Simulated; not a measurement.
# HgS: relaxation of cell and atoms with PBE+D3(BJ)

HgS:

```
CELL_PARAMETERS angstrom
0.00000 2.92585 2.92585
2.92585 0.00000 2.92585
2.92585 2.92585 0.00000
ATOMIC_POSITIONS crystal
Hg 0.00000 0.00000 0.00000
S 0.75000 0.75000 0.75000
```

Measurements of this composition are mostly on another form, of space group No. 152.

```yaml
Program: an electronic-structure code
Task: relaxation of cell and atoms
Functional: PBE
Dispersion: D3(BJ)
Potentials_or_basis: built-in PAW
Cutoff: "420 eV (not typed: the program's choice for these potentials)"
k_mesh: 8 × 8 × 8
Occupations: fermi-dirac, width 0.05 eV
Spin: no spin polarisation
```

The relaxed volume is 25.87 Å³/atom, the relaxed cell is a = 4.182 Å, b = 4.182 Å, c = 4.182 Å, α = 60.00°, β = 60.00°, γ = 60.00° and the space group after relaxing (to 0.05 Å) is F-43m (No. 216). The energy gained by relaxing is 4.8 meV/atom. The ionic steps are 3. The pressure after relaxing is 0.0 GPa.

The path:
| step | energy change (eV) | largest force (eV/Å) | volume (Å³) |
| --- | --- | --- | --- |
| 1 | 0.0000 | 0.0000 | 50.09 |
| 2 | -0.0094 | 0.0000 | 51.73 |
| 3 | -0.0097 | 0.0000 | 51.73 |

Final structure:
```yaml
crystal:
  lattice:
    - [0.00000, 2.95740, 2.95740]
    - [2.95740, 0.00000, 2.95740]
    - [2.95740, 2.95740, 0.00000]
  atoms:
    - { symbol: Hg, position: [0.00000, 0.00000, 0.00000] }
    - { symbol: S, position: [0.75000, 0.75000, 0.75000] }
```

Run time: 7.2 s on 2 threads of Intel(R) Xeon(R) Processor @ 2.50GHz (Skylake/Cascade Lake), on a shared host, peak memory 0.36 GiB.

Caveat: the plane-wave basis is chosen anew once the cell has moved, so the energies of steps on either side of that aren't comparable. The run has no spin-orbit coupling, so splittings on Hg are missing.
